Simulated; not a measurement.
**YbFe2, single run**

The command:

```bash
dft run input.yaml --threads 1 --pin off --max-ram 2560MiB --backend cpu --events-out ev --progress --plain --runs-dir out
```

The input file (plane waves):

```yaml
crystal:
  lattice:
    - [0.0, 3.672038, 3.672038]
    - [3.672038, 0.0, 3.672038]
    - [3.672038, 3.672038, 0.0]
  atoms:
    - { symbol: Yb, position: [0.0, 0.0, 0.0] }
    - { symbol: Yb, position: [0.25, 0.25, 0.25] }
    - { symbol: Fe, position: [0.625, 0.625, 0.625] }
    - { symbol: Fe, position: [0.125, 0.625, 0.625] }
    - { symbol: Fe, position: [0.625, 0.625, 0.125] }
    - { symbol: Fe, position: [0.625, 0.125, 0.625] }
  symmetry: { tolerance: 0.0003 }
kpoints:
  mp_grid: { grid: [4, 4, 4], shift: [0, 0, 0] }
magnetization:
  spin_polarized: false
scf:
  occupations: { method: fermi_dirac }
hamiltonian:
  pseudopotentials: { kind: paw }
  xc: pbe
  hubbard: { sites: [{ species: Yb, l: f, u_eff: 1.0 }], double_counting: amf }
basis:
  ecutwfc: 420
  ecutrho_ratio: 4
output:
  forces: true
  stress: true
  eigenvalues: true
  write_density: true
  write_potential: true
  elf: true
  volumetric_format: npy
```

Origin of the cell: a database entry, scaled a little.

The smearing width isn't typed, so it takes its default of 0.1 eV.

Output (shortened):

```
SCF iter   1: F=—  HF=-45533.726385 eV  Δρ=9.99e-1  dr2=1.15e3
SCF iter   2: F=—  HF=-46028.623298 eV  Δρ=1.26e0  dr2=2.16e3  defer=1
SCF iter   3: F=—  HF=-45668.856347 eV  Δρ=6.87e-1  dr2=5.06e2  defer=7
SCF iter   4: F=—  HF=-45512.382608 eV  Δρ=1.82e-1  dr2=2.49e1  defer=1
SCF iter   5: F=—  HF=-45525.745005 eV  Δρ=2.70e-1  dr2=6.54e1  defer=3  recentre
SCF iter   6: F=—  HF=-45514.930221 eV  Δρ=1.58e-1  dr2=2.37e1
SCF iter   7: F=—  HF=-45512.741637 eV  Δρ=1.27e-1  dr2=1.66e1
SCF iter   8: F=—  HF=-45511.115297 eV  Δρ=8.52e-2  dr2=7.70e0
SCF iter   9: F=—  HF=-45510.567587 eV  Δρ=1.13e-1  dr2=1.40e1
SCF iter  10: F=—  HF=-45510.494716 eV  Δρ=4.56e-2  dr2=2.35e0
SCF iter  11: F=—  HF=-45510.453564 eV  Δρ=3.78e-2  dr2=1.59e0
SCF iter  12: F=—  HF=-45510.424482 eV  Δρ=2.71e-2  dr2=7.98e-1
SCF iter  13: F=—  HF=-45510.397284 eV  Δρ=8.66e-3  dr2=8.40e-2
SCF iter  14: F=—  HF=-45510.395327 eV  Δρ=4.49e-3  dr2=2.24e-2
SCF iter  15: F=—  HF=-45510.394734 eV  Δρ=4.93e-4  dr2=2.44e-4
SCF iter  16: F=—  HF=-45510.394883 eV  Δρ=1.82e-3  dr2=3.79e-3
SCF iter  17: F=—  HF=-45510.394844 eV  Δρ=3.19e-4  dr2=1.34e-4
SCF iter  18: F=—  HF=-45510.394835 eV  Δρ=2.06e-4  dr2=5.17e-5
SCF iter  19: F=—  HF=-45510.394827 eV  Δρ=3.28e-5  dr2=1.30e-6
SCF iter  20: F=-45510.394827 eV  HF=-45510.394827 eV  Δρ=7.54e-6  dr2=3.46e-8
SCF 1 converged in 20 iterations: F = -45510.394827 eV  dr2 = 3.46e-8
SCF converged after 20 iterations
Free energy (F): -45510.394827 eV
Harris-Foulkes:  -45510.394827 eV  (|F-HF|=2.73e-8)
Internal energy: -45509.738640 eV  (E = F + TS)
E sigma→0 (E₀):  -45510.066734 eV
Entropy (-TS):   -0.656187 eV (-109.364 meV/atom)
Fermi energy:    15.959063 eV
--- Per-component energies (eV) ---
  E_band       = -729.127564
  E_kinetic    = 2130.516387
  E_local      = -19464.287177  (includes V_loc(G=0)·N_el)
  E_nonlocal   = 1927.146230
  E_hartree    = 8312.039518
  E_xc         = -804.802662
  E_vxc        = -1022.502939  (∫ρ·V_xc dr)
  E_hubbard    = -0.000548  (on-site DFT+U / exact-exchange correction)
  E_vhub       = -0.001096  (the Hubbard potential's part of the band-sum identity)
  E_paw        = -20146.931074  (= ΣΔE_a)
  E_vpaw       = -924.074190  (= ΣTr[D̂ρ^β])
  E_aug_tail   = 0.003419  (compensation charges beyond the density's cutoff)
  E_ewald      = -17463.422732
  E_smearing   = -0.656187  (= −TS)
  Σ components = -45510.394827   (vs F -45510.394827, Δ=0.00e0)
DFT+U double counting: amf (around mean field; hamiltonian.hubbard.double_counting)
--- Forces (eV/Å), atoms counted from 1 ---
  atom   1  Yb    -0.000000     0.000000     0.000000
  atom   2  Yb    -0.000000     0.000000     0.000000
  atom   3  Fe     0.000000    -0.000000     0.000000
  atom   4  Fe     0.000000     0.000000     0.000000
  atom   5  Fe     0.000000     0.000000    -0.000000
  atom   6  Fe     0.000000     0.000000    -0.000000
  max |Σ_I F_I| component: 2.31e-18 eV/Å
--- Stress (GPa, compression-positive) ---
      -11.661481       0.000000      -0.000000
       -0.000000     -11.661481      -0.000000
       -0.000000      -0.000000     -11.661481
  P = ⅓ Tr σ = -11.6615 GPa (-116.615 kbar)
Occupation matrices written to <dir>
```

Caveats: no spin polarisation, so a magnetic state may lie lower; no spin-orbit coupling, though heavy elements are present; the k mesh is coarse if the cell is a metal.

Time: 15 s on 1 thread of Arm Neoverse V1, with other jobs on the host, peak memory 0.42 GiB, from the program's own first density.
